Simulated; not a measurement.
**SnCl2: vacancy hop by nudged elastic band**

input.yaml:

```yaml
crystal:
  lattice:
    - [7.785357, 0.0, 0.0]
    - [0.0, 9.19797, 0.0]
    - [0.0, 0.0, 8.85131]
  atoms:
    - { symbol: Cl, position: [0.02028631, 0.84568521, 0.12581742] }
    - { symbol: Cl, position: [0.52160508, 0.65454439, 0.12224095] }
    - { symbol: Cl, position: [0.48072, 0.34426709, 0.37596083] }
    - { symbol: Cl, position: [0.64611613, 0.07272985, 0.12606327] }
    - { symbol: Cl, position: [0.35293351, 0.92426627, 0.37919796] }
    - { symbol: Cl, position: [0.14702758, 0.42515477, 0.12577234] }
    - { symbol: Cl, position: [0.85817789, 0.57388841, 0.37656434] }
    - { symbol: Sn, position: [0.22872285, 0.07842612, 0.12392992] }
    - { symbol: Sn, position: [0.76934796, 0.92724067, 0.37887563] }
    - { symbol: Sn, position: [0.7311005, 0.42764954, 0.12478693] }
    - { symbol: Sn, position: [0.27158109, 0.57297405, 0.37281771] }
    - { symbol: Cl, position: [0.02233838, 0.84725455, 0.61913778] }
    - { symbol: Cl, position: [0.97635774, 0.15493377, 0.87339651] }
    - { symbol: Cl, position: [0.52081257, 0.65646049, 0.6235438] }
    - { symbol: Cl, position: [0.47989317, 0.34424606, 0.87204998] }
    - { symbol: Cl, position: [0.64404121, 0.07346775, 0.62438371] }
    - { symbol: Cl, position: [0.3544369, 0.92757442, 0.87695214] }
    - { symbol: Cl, position: [0.14212118, 0.42248768, 0.62436786] }
    - { symbol: Cl, position: [0.85615304, 0.57297002, 0.87229247] }
    - { symbol: Sn, position: [0.23502554, 0.07460894, 0.62841511] }
    - { symbol: Sn, position: [0.76491815, 0.92573638, 0.87300459] }
    - { symbol: Sn, position: [0.72885652, 0.4270509, 0.62438837] }
    - { symbol: Sn, position: [0.27101823, 0.57040624, 0.87487582] }
kpoints:
  mp_grid: { grid: [2, 2, 2] }
magnetization:
  spin_polarized: false
scf:
  occupations: { method: fermi_dirac, width: 0.1 }
hamiltonian:
  pseudopotentials: { kind: paw }
  xc: pbe
basis:
  ecutwfc: 420
neb:
  images: 5
  relax_end_points: true
  climbing: true
  f_tol: 0.05
  max_iterations: 40
  order_check: false
  final_atoms:
    - { symbol: Cl, position: [0.02028631, 0.84568521, 0.12581742] }
    - { symbol: Cl, position: [0.52160508, 0.65454439, 0.12224095] }
    - { symbol: Cl, position: [0.98013792, 0.1526268, 0.37444859] }
    - { symbol: Cl, position: [0.64611613, 0.07272985, 0.12606327] }
    - { symbol: Cl, position: [0.35293351, 0.92426627, 0.37919796] }
    - { symbol: Cl, position: [0.14702758, 0.42515477, 0.12577234] }
    - { symbol: Cl, position: [0.85817789, 0.57388841, 0.37656434] }
    - { symbol: Sn, position: [0.22872285, 0.07842612, 0.12392992] }
    - { symbol: Sn, position: [0.76934796, 0.92724067, 0.37887563] }
    - { symbol: Sn, position: [0.7311005, 0.42764954, 0.12478693] }
    - { symbol: Sn, position: [0.27158109, 0.57297405, 0.37281771] }
    - { symbol: Cl, position: [0.02233838, 0.84725455, 0.61913778] }
    - { symbol: Cl, position: [0.97635774, 0.15493377, 0.87339651] }
    - { symbol: Cl, position: [0.52081257, 0.65646049, 0.6235438] }
    - { symbol: Cl, position: [0.47989317, 0.34424606, 0.87204998] }
    - { symbol: Cl, position: [0.64404121, 0.07346775, 0.62438371] }
    - { symbol: Cl, position: [0.3544369, 0.92757442, 0.87695214] }
    - { symbol: Cl, position: [0.14212118, 0.42248768, 0.62436786] }
    - { symbol: Cl, position: [0.85615304, 0.57297002, 0.87229247] }
    - { symbol: Sn, position: [0.23502554, 0.07460894, 0.62841511] }
    - { symbol: Sn, position: [0.76491815, 0.92573638, 0.87300459] }
    - { symbol: Sn, position: [0.72885652, 0.4270509, 0.62438837] }
    - { symbol: Sn, position: [0.27101823, 0.57040624, 0.87487582] }
```

Launch command:

```bash
dft run input.yaml --threads 4 --pin off --max-ram 8192MiB --backend cpu --events-out ev --progress --plain --runs-dir out
```

Origin of the cell: a database entry, scaled a little.

The cell is 1×1×2 cells of SnCl2 with one Cl taken out; atom 3 (Cl) hops into the empty site, 4.27 Å away before the end points are relaxed. All atoms were shaken by about 0.02 Å first.

Output (shortened):

```
Warning: neb: disabling space-group detection — the band's intermediate images generally break the endpoint symmetry, so no spatial operation reduces the k-mesh or symmetrises the density, ex […]
Pseudopotentials: kind: paw
Pseudopotential: Cl, paw, valence charge 7, recommended cutoff 420 eV (normal), Cl.paw
Pseudopotential: Sn, paw, valence charge 14, recommended cutoff 420 eV (normal), Sn.paw
Functional definition: PBE
  exchange = pbe_x(kappa = kappa, mu = beta*pi^2/3)
  correlation = pbe_c(beta = beta)
parallel-image band execution: 4 concurrent image workers
NEB image 0
Crystal: 23 atoms, lattice volume = 633.838 Å³
Basis set: ecut = 420 eV, 12357 PW (Γ), exchange–correlation on 108×128×120 points (8 copies of the dense FFT grid, shifted against one another)
Bands: 132, of which v1, the nominal top of the filled ones, is band 109 counted from 1 (108 counted from 0)
[… 6 lines left out …]
Initial density: superposition of atomic densities (neutral atoms: chi_scale 0, normalization atom), corrected by the library's trained network
Functional: x = pbe(κ = 0.804, μ = 0.219515), c = pbe(β = 0.066725)
SCF iter   1: F=—  HF=-64407.129904 eV  Δρ=2.16e-3  dr2=1.37e-1
SCF iter   2: F=—  HF=-64407.104855 eV  Δρ=1.75e-3  dr2=5.48e-2
SCF iter   3: F=—  HF=-64407.102804 eV  Δρ=1.48e-3  dr2=5.11e-2
[… 5 lines left out …]
SCF iter   9: F=—  HF=-64407.092244 eV  Δρ=8.33e-6  dr2=8.99e-7
SCF iter  10: F=—  HF=-64407.092244 eV  Δρ=4.16e-6  dr2=1.82e-7
SCF iter  11: F=-64407.092244 eV  HF=-64407.092244 eV  Δρ=2.23e-6  dr2=7.61e-8
NEB iter   1: max|band force component| = 2.703e0 eV/Å  barrier→ = 3.0727 eV  barrier← = 3.0729 eV  Δτ_max = 0.1992 Å  (78 SCF iters)
NEB iter   2: max|band force component| = 1.471e0 eV/Å  barrier→ = 1.9080 eV  barrier← = 1.9082 eV  Δτ_max = 0.2000 Å  (56 SCF iters)
NEB iter   3: max|band force component| = 4.670e-1 eV/Å  barrier→ = 1.3731 eV  barrier← = 1.3732 eV  CI = image 3  Δτ_max = 0.1994 Å  (52 SCF iters)
NEB iter   4: max|band force component| = 3.110e-1 eV/Å  barrier→ = 1.1807 eV  barrier← = 1.1809 eV  CI = image 3  Δτ_max = 0.1982 Å  (50 SCF iters)
NEB iter   5: max|band force component| = 2.791e-1 eV/Å  barrier→ = 1.1024 eV  barrier← = 1.1026 eV  CI = image 3  Δτ_max = 0.1925 Å  (48 SCF iters)
NEB iter   6: max|band force component| = 1.798e-1 eV/Å  barrier→ = 1.0577 eV  barrier← = 1.0579 eV  CI = image 3  Δτ_max = 0.1910 Å  (48 SCF iters)
NEB iter   7: max|band force component| = 1.567e-1 eV/Å  barrier→ = 1.0144 eV  barrier← = 1.0145 eV  CI = image 3  Δτ_max = 0.1992 Å  (48 SCF iters)
NEB iter   8: max|band force component| = 1.588e-1 eV/Å  barrier→ = 0.9677 eV  barrier← = 0.9679 eV  CI = image 3  Δτ_max = 0.1973 Å  (47 SCF iters)
NEB iter   9: max|band force component| = 2.213e-1 eV/Å  barrier→ = 0.8871 eV  barrier← = 0.8873 eV  CI = image 3  Δτ_max = 0.0983 Å  (50 SCF iters)
NEB iter  10: max|band force component| = 1.535e-1 eV/Å  barrier→ = 0.8645 eV  barrier← = 0.8647 eV  CI = image 3  Δτ_max = 0.0984 Å  (43 SCF iters)
[… 3 lines left out …]
NEB iter  14: max|band force component| = 1.112e-1 eV/Å  barrier→ = 0.7799 eV  barrier← = 0.7801 eV  CI = image 3  Δτ_max = 0.1404 Å  (43 SCF iters)
NEB iter  15: max|band force component| = 2.882e0 eV/Å  barrier→ = 0.7330 eV  barrier← = 0.7332 eV  CI = image 2  Δτ_max = 0.2000 Å  (45 SCF iters)
NEB iter  16: max|band force component| = 1.334e0 eV/Å  barrier→ = 0.7362 eV  barrier← = 0.7364 eV  CI = image 3  Δτ_max = 0.2000 Å  (48 SCF iters)
NEB iter  17: max|band force component| = 1.322e0 eV/Å  barrier→ = 0.7318 eV  barrier← = 0.7320 eV  CI = image 2  Δτ_max = 0.1979 Å  (51 SCF iters)
NEB iter  18: max|band force component| = 2.274e0 eV/Å  barrier→ = 0.7480 eV  barrier← = 0.7481 eV  CI = image 3  Δτ_max = 0.1977 Å  (48 SCF iters)
NEB iter  19: max|band force component| = 1.974e0 eV/Å  barrier→ = 0.7162 eV  barrier← = 0.7164 eV  CI = image 2  Δτ_max = 0.1947 Å  (49 SCF iters)
NEB iter  20: max|band force component| = 1.025e-1 eV/Å  barrier→ = 0.7305 eV  barrier← = 0.7307 eV  CI = image 2  Δτ_max = 0.0739 Å  (50 SCF iters)
NEB iter  21: max|band force component| = 8.458e-2 eV/Å  barrier→ = 0.7313 eV  barrier← = 0.7315 eV  CI = image 2  Δτ_max = 0.0596 Å  (43 SCF iters)
NEB iter  22: max|band force component| = 5.001e-2 eV/Å  barrier→ = 0.7308 eV  barrier← = 0.7310 eV  CI = image 2  Δτ_max = 0.0596 Å  (42 SCF iters)
NEB iter  23: max|band force component| = 3.487e-2 eV/Å  barrier→ = 0.7307 eV  barrier← = 0.7309 eV  CI = image 2  Δτ_max = 0.0000 Å  (40 SCF iters)
--- NEB band (7 images, 23 band iterations, 1115 SCF iterations, 282 more in tests of the images' electronic states and relaxations of end points) ---
  forward barrier  = 0.730700 eV
  backward barrier = 0.730891 eV
  lagrangian_above_aufbau_ev (what the smearing adds, to first order; not taken off the barriers): saddle image -0.030474 eV, end points -0.038087 and -0.038612 eV
  climbing image's point = of an order that was not read
  energies are F+E_penalty+E_count in eV, relative to image 0
  image     s (Å)  Δ vs image 0  max|band force component| (eV/Å)
      0    0.0000      0.000000                                 —
      1    1.7732      0.379240                          2.366e-2
  *   2    3.5463      0.730700                          9.645e-3
      3    4.6375      0.658091                          3.487e-2
      4    5.7286      0.532307                          3.356e-2
      5    6.8194      0.096534                          1.764e-2
      6    7.9101     -0.000191                                 —
```

The converged band:

```csv
image,path over all atoms (Å),ΔF (eV),Cl x,y,z (Å)
0,0.00,0.000,3.56,3.19,3.27
1,1.77,0.379,4.43,2.85,3.22
2,3.55,0.731,6.00,2.38,3.26
3,4.64,0.658,6.79,2.15,3.42
4,5.73,0.532,7.26,1.69,3.28
5,6.82,0.097,7.49,1.45,3.25
6,7.91,0.000,7.45,1.41,3.27
```

Highest image (2), forces in eV/Å:

```xyz
23
Lattice="7.785 0.000 0.000 0.000 9.198 0.000 0.000 0.000 8.851" Properties=species:S:1:pos:R:3:forces:R:3 pbc="T T T" image=2
Cl    0.327    7.378    0.987   -0.001   -0.001    0.001
Cl    3.973    5.957    1.011    0.005   -0.004    0.001
Cl    6.005    2.383    3.261   -0.004    0.008    0.000
Cl    4.933    0.620    0.830    0.001    0.002   -0.002
Cl    2.830    8.719    3.400    0.002    0.000    0.002
Cl    1.079    3.813    1.430    0.002    0.000    0.000
Cl    6.416    5.610    3.350    0.000   -0.002    0.005
Sn    1.283    0.580    1.512    0.001    0.004   -0.002
Sn    6.155    8.972    3.031    0.001   -0.006    0.001
Sn    5.818    3.963    0.912   -0.009    0.001   -0.006
Sn    1.306    5.651    3.352   -0.001    0.001   -0.002
Cl    0.176    7.888    5.423    0.001    0.001    0.002
Cl    7.653    1.367    7.798    0.001   -0.001    0.002
Cl    3.899    5.875    5.578    0.000   -0.002    0.002
Cl    3.742    3.131    7.787    0.001    0.000    0.004
Cl    4.960    0.725    5.733    0.002    0.001    0.001
Cl    2.776    8.289    7.719    0.001    0.000    0.000
Cl    1.022    3.764    5.202   -0.001   -0.002    0.003
Cl    6.834    5.323    7.632   -0.003   -0.003    0.004
Sn    1.958    0.655    5.826    0.000   -0.002   -0.002
Sn    5.949    8.433    7.623    0.000    0.000    0.001
Sn    5.742    3.870    5.667    0.004    0.004   -0.009
Sn    2.283    5.387    7.774   -0.002    0.001   -0.002
```

Barrier of this path: 0.73 eV forwards, 0.73 eV backwards, after 23 band iterations.

Caveats: no moments, though an odd count or open d shells may carry them; the k mesh is coarse if the cell is a metal; a small cell with a neutral vacancy and no spin, whose shape can make like sites unlike; the cell is held at a rescaled volume, and strain moves barriers; the hop was drawn among near neighbours and need not be the easiest path; few images and a loose tolerance, and neither the top nor the ends were tested for their order; another atom moves far along the path.

It ran for 42 min on 4 threads of Arm Neoverse V1, with other jobs on the host, peak memory 4 GiB, from the program's own first density.
